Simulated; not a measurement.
Starting structure of a cell relaxation (symmetry kept):

```
Ba Zn As
1.0
    -2.07497    2.07497    6.81122
     2.07497   -2.07497    6.81122
     2.07497    2.07497   -6.81122
Ba Zn As
1 2 2
Cartesian
  0.0000 0.0000 0.0000
  0.0000 2.0750 3.4056
  2.0750 0.0000 3.4056
  0.0000 0.0000 8.6642
  0.0000 0.0000 4.9582
```

All numbers below come from an electronic-structure code, DFT LDA, scalar-relativistic, plane waves, PAW.

Settings: cutoff 420 eV, Γ-centred mesh 12×12×12 on the computed 5-atom cell, Gaussian smearing of 0.10 eV; no spin polarisation.

Problem. What does it relax to?

Solution. The volume drops by 2.09 Å³/atom to 21.37 Å³/atom, and the energy falls by 35.3 meV/atom. Final structure:
```
CELL_PARAMETERS angstrom
-2.01448 2.01448 6.58272
2.01448 -2.01448 6.58272
2.01448 2.01448 -6.58272
ATOMIC_POSITIONS crystal
Ba 0.00000 0.00000 0.00000
Zn 0.75000 0.25000 0.50000
Zn 0.25000 0.75000 0.50000
As 0.63502 0.63502 0.00000
As 0.36498 0.36498 0.00000
```

Cost: 1 run of about 1.5 core-minutes, on AMD EPYC 9B45 (Zen 5) (shared hosts).